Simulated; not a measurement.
## AgAu: enthalpy under pressure, worked through

Computed with an electronic-structure code, DFT PBEsol, scalar-relativistic, plane waves, PAW. Run with 420 eV cutoff, 18×18×18 k-mesh, Gaussian smearing of 0.10 eV, no spin polarisation.

The relaxed crystal:

```
Ag Au
1.0
     1.44020    0.83150    4.67807
    -1.44020    0.83150    4.67807
     0.00000   -1.66300    4.67807
Ag Au
1 1
Cartesian
  0.0000 0.0000 0.0000
  0.0000 0.0000 7.0171
```

Cell and atoms were relaxed at each target pressure within the start's symmetry (R-3m), at zero temperature; other phases can be more stable under pressure. H = E + PV with P the target; E is the free energy at the smearing used, whose derivative the pressure is, per atom and counted from zero pressure.

Spin–orbit coupling is left out, which can shift energies with elements as heavy as these.

| P (GPa) | V (Å³/atom) | E − E0 (meV) | H − H0 (meV) |
| --- | --- | --- | --- |
| 0 | 16.806 | 0.0 | 0.0 |
| 3 | 16.489 | 2.9 | 311.6 |
| 8 | 16.026 | 18.5 | 818.7 |
| 15 | 15.497 | 56.0 | 1506.9 |
| 30 | 14.639 | 174.1 | 2915.2 |
| 60 | 13.487 | 489.3 | 5540.1 |

Thermodynamics gives dH/dP = V along a relaxed path. Integrate V over P by the trapezoid rule and compare with the computed enthalpies.

With 1 eV/Å³ = 160.22 GPa, each step adds the mean volume times ΔP / 160.22:
```
P (GPa)  ∫V dP (meV) H − H0 (meV) difference (meV)
      3        311.7         311.6               0.1
      8        819.1         818.7               0.4
     15       1507.7        1506.9               0.8
     30       2918.4        2915.2               3.2
     60       5551.7        5540.1              11.6
```

V(P) curves upward, so the trapezoid rule runs high; integrating a smooth curve through the same points puts that excess at about 10.9 meV at 60 GPa, against the 11.6 meV found.

At 60 GPa, how much of the enthalpy change is stored energy and how much is the PV term?

E rises by 489 meV/atom and PV is 60 × 13.487 / 160.22 = 5051 meV/atom, so PV makes 91 % of ΔH. So between rival structures at high pressure a small difference in volume can outweigh the difference in energy: 1 % of this volume is worth 50.5 meV/atom at this pressure.

What bulk modulus do the lowest pressures give?

From the pressures that the runs reached, -3.02 GPa (17.178 Å³) and 2.95 GPa (16.489 Å³), B = −ΔP/Δln V = 5.97 / 0.0410 = 146 GPa, a mean over that range.

Time and hardware: 7 of the runs behind this (inputs of 2 atoms) took 67 to 98 s of wall time each (median 73 s), on one thread (processor not recorded). For example: PBEsol cell relaxation, 98 s. The program was a development build.
